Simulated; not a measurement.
Theory: DFT PBE, scalar-relativistic, plane waves, PAW. All cells share a 420 eV cutoff and Γ-centred k meshes spaced at most 0.3 Å⁻¹ (0.19 for metals, 2π included).

These are static lattice energies at zero pressure. Only the structures computed here compete, so a lower one can exist. The k mesh leaves about 4 meV/atom of noise in metals. No run is spin-polarised.

(1) Which is lower for SrPd₂, the ThSi2 or the MoSi2 (C11b) structure, and by how much?

(2) Which is lower for SrPd₂, the cubic Laves (C15) or the ThSi2 structure, and by how much?

(3) Which is lower for SrPd₂, the cubic Laves (C15) or the MoSi2 (C11b) structure, and by how much?

Answers

(1) The ThSi2 structure, by 118 meV/atom. It takes 24.8 Å³/atom against 22.2.

(2) The cubic Laves (C15) structure, by 187 meV/atom. It takes 20.8 Å³/atom against 24.8.

(3) The cubic Laves (C15) structure, by 305 meV/atom. It takes 20.8 Å³/atom against 22.2.

Cost: 6 of the runs behind this (PBE cell relaxation) took 4.3 s to 12 min of wall time each (median 56 s), on 1 to 2 threads of various Arm Neoverse and Intel Xeon processors (where recorded). Some hosts were shared, so the times are rough. The program was a development build.
